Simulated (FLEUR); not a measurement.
A run of FLEUR MaX-R8.1 (later development tree) is set up as follows.

File inp.xml:

```xml
<?xml version="1.0" encoding="UTF-8" standalone="no"?>
<fleurInput fleurInputVersion="0.39">
   <comment>
      TiAu                                                                                                
   </comment>
   <calculationSetup>
      <cutoffs Kmax="4.1" Gmax="12.7" GmaxXC="12.7" numbands="0"/>
      <scfLoop itmax="60" minDistance="0.00001" maxIterBroyd="15" imix="Anderson" alpha="0.05" precondParam="0.0" spinf="2.0" sdNocoIR="T"/>
      <coreElectrons ctail="T" frcor="F" kcrel="0" coretail_lmax="0"/>
      <xcFunctional name="PBEs" relativisticCorrections="F"/>
      <magnetism jspins="1"/>
      <soc l_soc="F" theta="0.0" phi="0.0" spav="F"/>
      <expertModes spex="0" secvar="F"/>
      <geometryOptimization l_f="F" forcealpha="1.0" forcemix="BFGS" epsdisp="0.00001" epsforce="0.00001"/>
      <ldaU l_linMix="F" mixParam="0.05" spinf="1.0"/>
   </calculationSetup>
   <cell>
      <bzIntegration valenceElectrons="31.0" mode="hist" fermiSmearingEnergy="0.00183747">
         <kPointListSelection listName="default-1"/>
         <!-- k-points included here -->
         <xi:include xmlns:xi="http://www.w3.org/2001/XInclude" href="kpts.xml"> </xi:include>
      </bzIntegration>
      <!-- symmetry operations included here -->
      <xi:include xmlns:xi="http://www.w3.org/2001/XInclude" href="sym.xml"> </xi:include>
      <bulkLattice scale="1.0">
         <bravaisMatrix>
            <row-1>    6.1491688094483994     0.0000000000000000     0.0000000000000000</row-1>
            <row-2>    0.0000000000000000     6.1491688094483994     0.0000000000000000</row-2>
            <row-3>    0.0000000000000000     0.0000000000000000     6.1491688094483994</row-3>
         </bravaisMatrix>
      </bulkLattice>
   </cell>
   <atomSpecies>
      <species name="Gold (Au)" element="Au" atomicNumber="79">
         <mtSphere radius="2.47" gridPoints="817" logIncrement="0.016"/>
         <atomicCutoffs lmax="10" lnonsphr="10"/>
         <electronConfig flipSpins="F">
            <coreConfig>(1s1/2) (2s1/2) (2p1/2) (2p3/2) (3s1/2) (3p1/2) (3p3/2) (4s1/2) (3d3/2) (3d5/2) (4p1/2) (4p3/2) (4d3/2) (4d5/2) (4f5/2) (4f7/2)</coreConfig>
            <valenceConfig>(5s1/2) (5p1/2) (5p3/2) (6s1/2) (5d3/2) (5d5/2)</valenceConfig>
            <stateOccupation state="(6s1/2)" spinUp="0.500000" spinDown="0.500000"/>
         </electronConfig>
         <energyParameters s="6" p="6" d="5" f="5"/>
         <lo type="SCLO" l="0" n="5" eDeriv="0"/>
         <lo type="SCLO" l="1" n="5" eDeriv="0"/>
         <lo type="SCLO" l="1" n="5" eDeriv="1"/>
         <lo type="SCLO" l="2" n="5" eDeriv="2"/>
         <lo type="SCLO" l="3" n="5" eDeriv="2"/>
      </species>
      <species name="Titanium (Ti)" element="Ti" atomicNumber="22">
         <mtSphere radius="2.47" gridPoints="817" logIncrement="0.015"/>
         <atomicCutoffs lmax="10" lnonsphr="10"/>
         <electronConfig flipSpins="F">
            <coreConfig>(1s1/2) (2s1/2) (2p1/2) (2p3/2)</coreConfig>
            <valenceConfig>(3s1/2) (3p1/2) (3p3/2) (4s1/2) (3d3/2) (3d5/2)</valenceConfig>
            <stateOccupation state="(3d3/2)" spinUp="0.400000" spinDown="0.400000"/>
            <stateOccupation state="(3d5/2)" spinUp="0.600000" spinDown="0.600000"/>
         </electronConfig>
         <energyParameters s="4" p="4" d="3" f="4"/>
         <lo type="SCLO" l="0" n="3" eDeriv="0"/>
         <lo type="SCLO" l="1" n="3" eDeriv="0"/>
         <lo type="SCLO" l="1" n="3" eDeriv="1"/>
         <lo type="SCLO" l="2" n="3" eDeriv="2"/>
         <lo type="SCLO" l="3" n="4" eDeriv="2"/>
      </species>
   </atomSpecies>
   <atomGroups>
      <atomGroup species="Gold (Au)">
         <relPos label="                   1">.0000000000 .0000000000 .0000000000</relPos>
         <force calculate="T" relaxXYZ="TTT"/>
      </atomGroup>
      <atomGroup species="Titanium (Ti)">
         <relPos label="                   2">1.000/2.000 1.000/2.000 1.000/2.000</relPos>
         <force calculate="T" relaxXYZ="TTT"/>
      </atomGroup>
   </atomGroups>
   <output dos="F" band="F" slice="F">
      <checks vchk="F" cdinf="F"/>
      <bandDOS minEnergy="-.5*Htr" maxEnergy="0.5*Htr" sigma="0.015" storeEVData="T"/>
      <vacuumDOS vacdos="F" integ="F" star="F" nstars="0" locx1="0.0" locy1="0.0" locx2="0.0" locy2="0.0" nstm="0" tworkf="0.0"/>
      <unfoldingBand unfoldBand="F" supercellX="1" supercellY="1" supercellZ="1"/>
      <plotting iplot="0" polar="F">
         <plot TwoD="T" vec1="  1.0  0.0  0.0" vec2="  0.0  1.0  0.0" vec3="  0.0  0.0  1.0" zero="  0.0  0.0  0.0" file="plot"/>
      </plotting>
      <chargeDensitySlicing numkpt="0" minEigenval="0.0" maxEigenval="0.0" nnne="0" pallst="F"/>
      <specialOutput eonly="F"/>
      <moessbauerParams electricFieldGradient="T" isomerShift="T" coreHyperfine="T" valenceHyperfine="T"/>
      <magneticCircularDichroism mcd="F" energyLo="-10.0" energyUp="0.0"/>
   </output>
  <!-- We include the file relax.xml here to enable relaxations (see documentation) -->
  <xi:include xmlns:xi="http://www.w3.org/2001/XInclude" href="relax.xml"> <xi:fallback/> </xi:include>
</fleurInput>
```

crystal.txt

```
TiAu
&input cartesian=F /
3.2540000000  0.0000000000  0.0000000000
0.0000000000  3.2540000000  0.0000000000
0.0000000000  0.0000000000  3.2540000000
1.8897261246
1.0 1.0 1.0

2
79 0.0000000000  0.0000000000  0.0000000000
22 0.5000000000  0.5000000000  0.5000000000

&kpt div1=8 div2=8 div3=8 gamma=T /
```

File inp.xml (bands):

```
<?xml version="1.0" encoding="UTF-8" standalone="no"?>
<fleurInput fleurInputVersion="0.39">
   <comment>
      TiAu                                                                                                
   </comment>
   <calculationSetup>
      <cutoffs Kmax="4.1" Gmax="12.7" GmaxXC="12.7" numbands="0"/>
      <scfLoop itmax="60" minDistance="0.00001" maxIterBroyd="15" imix="Anderson" alpha="0.05" precondParam="0.0" spinf="2.0" sdNocoIR="T"/>
      <coreElectrons ctail="T" frcor="F" kcrel="0" coretail_lmax="0"/>
      <xcFunctional name="PBEs" relativisticCorrections="F"/>
      <magnetism jspins="1"/>
      <soc l_soc="F" theta="0.0" phi="0.0" spav="F"/>
      <expertModes spex="0" secvar="F"/>
      <geometryOptimization l_f="F" forcealpha="1.0" forcemix="BFGS" epsdisp="0.00001" epsforce="0.00001"/>
      <ldaU l_linMix="F" mixParam="0.05" spinf="1.0"/>
   </calculationSetup>
   <cell>
      <bzIntegration valenceElectrons="31.0" mode="hist" fermiSmearingEnergy="0.00183747">
         <kPointListSelection listName="path-1"/>
         <!-- k-points included here -->
         <xi:include xmlns:xi="http://www.w3.org/2001/XInclude" href="kpts.xml"> </xi:include>
      </bzIntegration>
      <!-- symmetry operations included here -->
      <xi:include xmlns:xi="http://www.w3.org/2001/XInclude" href="sym.xml"> </xi:include>
      <bulkLattice scale="1.0">
         <bravaisMatrix>
            <row-1>    6.1491688094483994     0.0000000000000000     0.0000000000000000</row-1>
            <row-2>    0.0000000000000000     6.1491688094483994     0.0000000000000000</row-2>
            <row-3>    0.0000000000000000     0.0000000000000000     6.1491688094483994</row-3>
         </bravaisMatrix>
      </bulkLattice>
   </cell>
   <atomSpecies>
      <species name="Gold (Au)" element="Au" atomicNumber="79">
         <mtSphere radius="2.47" gridPoints="817" logIncrement="0.016"/>
         <atomicCutoffs lmax="10" lnonsphr="10"/>
         <electronConfig flipSpins="F">
            <coreConfig>(1s1/2) (2s1/2) (2p1/2) (2p3/2) (3s1/2) (3p1/2) (3p3/2) (4s1/2) (3d3/2) (3d5/2) (4p1/2) (4p3/2) (4d3/2) (4d5/2) (4f5/2) (4f7/2)</coreConfig>
            <valenceConfig>(5s1/2) (5p1/2) (5p3/2) (6s1/2) (5d3/2) (5d5/2)</valenceConfig>
            <stateOccupation state="(6s1/2)" spinUp="0.500000" spinDown="0.500000"/>
         </electronConfig>
         <energyParameters s="6" p="6" d="5" f="5"/>
         <lo type="SCLO" l="0" n="5" eDeriv="0"/>
         <lo type="SCLO" l="1" n="5" eDeriv="0"/>
         <lo type="SCLO" l="1" n="5" eDeriv="1"/>
         <lo type="SCLO" l="2" n="5" eDeriv="2"/>
         <lo type="SCLO" l="3" n="5" eDeriv="2"/>
      </species>
      <species name="Titanium (Ti)" element="Ti" atomicNumber="22">
         <mtSphere radius="2.47" gridPoints="817" logIncrement="0.015"/>
         <atomicCutoffs lmax="10" lnonsphr="10"/>
         <electronConfig flipSpins="F">
            <coreConfig>(1s1/2) (2s1/2) (2p1/2) (2p3/2)</coreConfig>
            <valenceConfig>(3s1/2) (3p1/2) (3p3/2) (4s1/2) (3d3/2) (3d5/2)</valenceConfig>
            <stateOccupation state="(3d3/2)" spinUp="0.400000" spinDown="0.400000"/>
            <stateOccupation state="(3d5/2)" spinUp="0.600000" spinDown="0.600000"/>
         </electronConfig>
         <energyParameters s="4" p="4" d="3" f="4"/>
         <lo type="SCLO" l="0" n="3" eDeriv="0"/>
         <lo type="SCLO" l="1" n="3" eDeriv="0"/>
         <lo type="SCLO" l="1" n="3" eDeriv="1"/>
         <lo type="SCLO" l="2" n="3" eDeriv="2"/>
         <lo type="SCLO" l="3" n="4" eDeriv="2"/>
      </species>
   </atomSpecies>
   <atomGroups>
      <atomGroup species="Gold (Au)">
         <relPos label="                   1">.0000000000 .0000000000 .0000000000</relPos>
         <force calculate="T" relaxXYZ="TTT"/>
      </atomGroup>
      <atomGroup species="Titanium (Ti)">
         <relPos label="                   2">1.000/2.000 1.000/2.000 1.000/2.000</relPos>
         <force calculate="T" relaxXYZ="TTT"/>
      </atomGroup>
   </atomGroups>
   <output dos="F" band="T" slice="F">
      <checks vchk="F" cdinf="F"/>
      <bandDOS minEnergy="-.5*Htr" maxEnergy="0.5*Htr" sigma="0.015" storeEVData="T"/>
      <vacuumDOS vacdos="F" integ="F" star="F" nstars="0" locx1="0.0" locy1="0.0" locx2="0.0" locy2="0.0" nstm="0" tworkf="0.0"/>
      <unfoldingBand unfoldBand="F" supercellX="1" supercellY="1" supercellZ="1"/>
      <plotting iplot="0" polar="F">
         <plot TwoD="T" vec1="  1.0  0.0  0.0" vec2="  0.0  1.0  0.0" vec3="  0.0  0.0  1.0" zero="  0.0  0.0  0.0" file="plot"/>
      </plotting>
      <chargeDensitySlicing numkpt="0" minEigenval="0.0" maxEigenval="0.0" nnne="0" pallst="F"/>
      <specialOutput eonly="F"/>
      <moessbauerParams electricFieldGradient="T" isomerShift="T" coreHyperfine="T" valenceHyperfine="T"/>
      <magneticCircularDichroism mcd="F" energyLo="-10.0" energyUp="0.0"/>
   </output>
  <!-- We include the file relax.xml here to enable relaxations (see documentation) -->
  <xi:include xmlns:xi="http://www.w3.org/2001/XInclude" href="relax.xml"> <xi:fallback/> </xi:include>
</fleurInput>
```

Potentials or basis: all-electron, FLAPW.

The run is started by

```bash
$ inpgen -f crystal.txt -profile fastHighL
$ # inp.xml edited to the form shown
$ fleur_MPI
$ fleur_MPI   # second run, on inp.xml (bands)
```

(1) Estimate the band gap along the path.

Results:

(1) none (metal or under the smearing width).

Caveat: spin-orbit coupling is left out, which moves the levels of the heavy elements.

A run of the PBEsol band structure behind this (2 atoms in its input) took 42 s on one thread of Arm Neoverse V2. Launch command: `inpgen -f crystal.txt -profile fastHighL; fleur_MPI; fleur_MPI (bands)`. The host was shared with other jobs, which can slow a run.
